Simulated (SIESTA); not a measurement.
The system is Te2Pd (Merenskyite).

```
Te Pd
1.0
     4.03650    0.00000    0.00000
    -2.01825    3.49571    0.00000
     0.00000    0.00000    5.12620
Te Pd
2 1
Cartesian
  2.0183 1.1652 3.8446
  0.0000 2.3305 1.2815
  0.0000 0.0000 0.0000
```

Base run:

| Item | Value |
| --- | --- |
| Program | SIESTA 5.4.2 |
| Functional | vdW-DF-cx |
| Potentials or basis | PseudoDojo 0.4 standard (PBE files) |
| Basis | DZP (energy shift 0.003 Ry; two zetas on semicore shells) |
| Grid cutoff | 800 Ry |
| Energy shift | 0.003 Ry |
| k mesh | 8 × 8 × 5 |
| Occupations | fermi-dirac, width 0.05 eV |
| Spin | no spin polarisation |

Its results: band gap on the k mesh none (metal or under the smearing width); pressure 6.8 GPa; largest force 1.347 eV/Å.

**Question.** The run is repeated on the same cell with these changes: functional from vdW-DF-cx to BLYP. What comes out?

**Answer.** Band gap on the k mesh none (metal or under the smearing width); pressure 16.0 GPa; largest force 1.692 eV/Å.

Caveats: the potentials were made for another functional, which shifts forces and pressure; spin-orbit coupling is left out, which moves the levels of the heavy elements; the cell's inner coordinates are idealised or old, which leaves forces on the atoms; the basis of atomic orbitals isn't converged, which shifts pressures, moduli and gaps.

Wall time of the runs with 3 atoms in the input: BLYP band structure, 3.2 min; vdW-DF-cx band structure, 6.7 min. They ran on one thread of Intel Xeon at 2.5 GHz (Skylake/Cascade Lake). Launch command of the longer: `siesta Te2Pd.fdf > Te2Pd.out 2>&1`. Each time covers all that its run computed. The hosts were shared, so the times are rough.
